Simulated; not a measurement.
Predict the output of the script below (unnamed code through its Python package).

Contents of `sralge.cif`:
```cif
data_SrAlGe
_cell_length_a 4.296519
_cell_length_b 4.296519
_cell_length_c 4.779022
_cell_angle_alpha 90.00000
_cell_angle_beta 90.00000
_cell_angle_gamma 120.00000
_symmetry_space_group_name_H-M 'P 1'
_symmetry_Int_Tables_number 1
loop_
_symmetry_equiv_pos_as_xyz
'x, y, z'
loop_
_atom_site_label
_atom_site_type_symbol
_atom_site_fract_x
_atom_site_fract_y
_atom_site_fract_z
Sr1 Sr    0.000000    0.000000    0.000000
Al2 Al    0.666667    0.333333    0.500000
Ge3 Ge    0.333333    0.666667    0.500000
```

The script, `sralge.py`:
```python
# -*- coding: utf-8 -*-
import logging
import sys

import dft as az
from ase.build import surface
from ase.io import read
import numpy as np

logging.basicConfig(stream=sys.stdout, format="[%(levelname)s] %(message)s")
log = logging.getLogger("dft_job")
log.setLevel(logging.INFO)

atoms = read("sralge.cif")
slab = surface(atoms, (0, 1, 0), 2, vacuum=6.0)
slab.pbc = True

print(slab.get_chemical_formula(), "area {:.3f} A^2, cell height {:.2f} A".format(np.linalg.norm(np.cross(slab.cell[0], slab.cell[1])), slab.cell[2, 2]))


def prepared(structure):
    return (
        az.Crystal.from_ase(structure).calculation()
        .basis(19 * az.Ha)
        .occupations("Fermi-Dirac", width=100 * az.meV)
        .functional(az.Functional.LDA)
    )


base = prepared(slab).kpoints(4, 4, 1).electric_field(axis=3, dipole_correction=True).potential().forces()
result = base.run(threads=1)
rep = result.report

log.info(f"slab free energy {rep['free_energy_ev']:.4f} eV, Fermi level {rep['fermi_energy_ev']:.3f} eV")
face = rep["work_function"]
print("work function (eV), upper and lower face:", *(round(face[k], 3) for k in ("phi_plus_ev", "phi_minus_ev") if face.get(k) is not None))
log.info(f"dipole {face['dipole_moment_e_ang']:+.4f} e A")

v = result.potential()
profile = (v.v_es_ev + (0 if v.v_field_ev is None else v.v_field_ev)).mean(axis=(0, 1))
height = result.lattice.cell_ang[2][2]
log.info("z (A)   planar potential less the Fermi level (eV)")
for i in range(0, len(profile), max(len(profile) // 24, 1)):
    log.info(f"{i * height / len(profile):6.2f} {profile[i] - rep['fermi_energy_ev']:9.3f}")
```

```console
$ python sralge.py
Al2Ge2Sr2 area 20.533 A^2, cell height 18.20 A
DeckWarning: the atoms were moved onto the symmetric positions of the space group found under crystal.symmetry.tolerance 1.0e-5 (fractional; no operation is sought that the atoms, as they stand in a round, miss by more than twice it, and no atom is moved by [...]
RunWarning: efield: at this solve's end the planar-averaged density reaches 2.55e-4 e/Å³ inside the ramp window [0.8951, 0.1049] (bound 1e-5 e/Å³); the window's nearer edge stands 4.09 Å from this solve's nearest atom along the axis. Its work functions, free [...]
RunWarning: The output density's exchange-correlation potential varies sharply where the density is thin. Do not read a vacuum level from v_tot or v_xc, or from such a field of the output density. On a cell that repeats whose density bears no net charge and [...]
[INFO] slab free energy -16345.5163 eV, Fermi level 0.759 eV
work function (eV), upper and lower face: 5.423 2.584
[INFO] dipole -0.3219 e A
[INFO] z (A)   planar potential less the Fermi level (eV)
[INFO]   0.00     4.006
[INFO]   0.67     2.955
[INFO]   1.35     2.584
[INFO]   2.02     2.573
[INFO]   2.70     2.532
[INFO]   3.37     2.405
[INFO]   4.04     2.044
[INFO]   4.72     1.035
[INFO]   5.39    -3.157
[INFO]   6.07   -10.478
[INFO]   6.74    -4.178
[INFO]   7.42    -1.842
[INFO]   8.09    -3.198
[INFO]   8.76    -4.176
[INFO]   9.44    -8.596
[INFO]  10.11    -7.459
[INFO]  10.79    -2.230
[INFO]  11.46    -1.963
[INFO]  12.13    -1.961
[INFO]  12.81     1.385
[INFO]  13.48     4.695
[INFO]  14.16     5.299
[INFO]  14.83     5.402
[INFO]  15.50     5.419
[INFO]  16.18     5.423
[INFO]  16.85     5.424
[INFO]  17.53     5.057
```
(Warnings from the package without file and line, shortened.)

Total energies depend on the potentials; only differences at equal settings carry meaning. A total without «per atom» is that of the whole cell that was run. The density doesn't vanish in the vacuum (a short gap or a low cutoff), which blurs the vacuum level. For a metal this k-point mesh is coarse: on a finer one energies can move by several to tens of meV an atom and pressures by half a GPa or more, differences at one mesh by less. Only differences from the Fermi energy are physical; the zero of the scale is a convention. The structure comes from a database of computed cells and needn't be a stable or known phase. The slab is thin and cut from the structure as given; a cut can leave two unlike or polar faces, and the surface energy is then their mean. Miller indices refer to the vectors of the cell as typed, and the lattice isn't relaxed for this functional, so relaxation and surface energy can hold strain. It ran for 15 s on 1 thread of Arm Neoverse V2, on a shared host, peak memory 0.63 GiB.
